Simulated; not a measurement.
Runs of the program on Ag. The structure is cubic, space group Fm-3m (No. 225). The conventional cell has a = 4.085 Å, b = 4.085 Å, c = 4.085 Å, α = 90.00°, β = 90.00°, γ = 90.00°. Around Ag (site symmetry m-3m) lie 12 Ag at 2.89 Å.

| task | level | cell | k mesh | cutoff (eV) | smearing | phonon path | gap on the mesh (eV) | pressure (GPa) | relaxed volume (Å³/atom) |
| --- | --- | --- | --- | --- | --- | --- | --- | --- | --- |
| relaxation of cell and atoms | RPBE | relaxed | 11 × 11 × 11 | - | fermi-dirac 0.05 eV | - | - | 0.0 | 18.66 |
| relaxation of cell and atoms | revPBE+D4 | relaxed | 11 × 11 × 11 | - | fermi-dirac 0.05 eV | - | - | 0.0 | (a) |
| band structure | r2SCAN | as given | 11 × 11 × 11 | 240 | fermi-dirac 0.05 eV | - | - | (b) | - |
| single point | LDA | as given | 11 × 11 × 11 | 240 | gaussian 0.02 eV | - | none | -7.7 | - |
| elastic constants | PBEsol | as given | 8 × 8 × 8 | 258 | fermi-dirac 0.05 eV | - | none | -2.0 | - |
| relaxation of cell and atoms | revPBE+D3(BJ) | relaxed | 11 × 11 × 11 | - | fermi-dirac 0.05 eV | - | - | 0.0 | 16.48 |

Alike in all rows: potentials or basis all-electron LAPW, scalar-relativistic; no spin polarisation; basis error allowed 0.001 eV/atom.

Problem. Fill in the values left out.

Solution. (a) 16.85; (b) 1.2.

Caveats: the k mesh is thin for a metal, which can move the energy by tens of meV per atom (some runs); a metal's response needs a denser mesh (some runs); elastic constants of metals need much finer meshes, so these are rough (some runs).

A k mesh can miss the band edges, and the runs leave out spin-orbit coupling on Ag.

A gap of «none» marks a metal or a gap under the smearing width.

Runs at the PBE level aren't shown here.

Wall time of the runs: LDA single point, 4 s; r2SCAN band structure, 7.5 s; revPBE+D4 cell relaxation, 12 s; revPBE+D3(BJ) cell relaxation, 13 s; RPBE cell relaxation, 17 s; PBEsol elastic-constant run, 24 s. They ran on one thread of Arm Neoverse V1 or Intel Xeon Platinum 8259CL (Skylake/Cascade Lake). The times give a sense of scale, and aren't a controlled comparison. The hosts were shared with other jobs. The program was a development build.
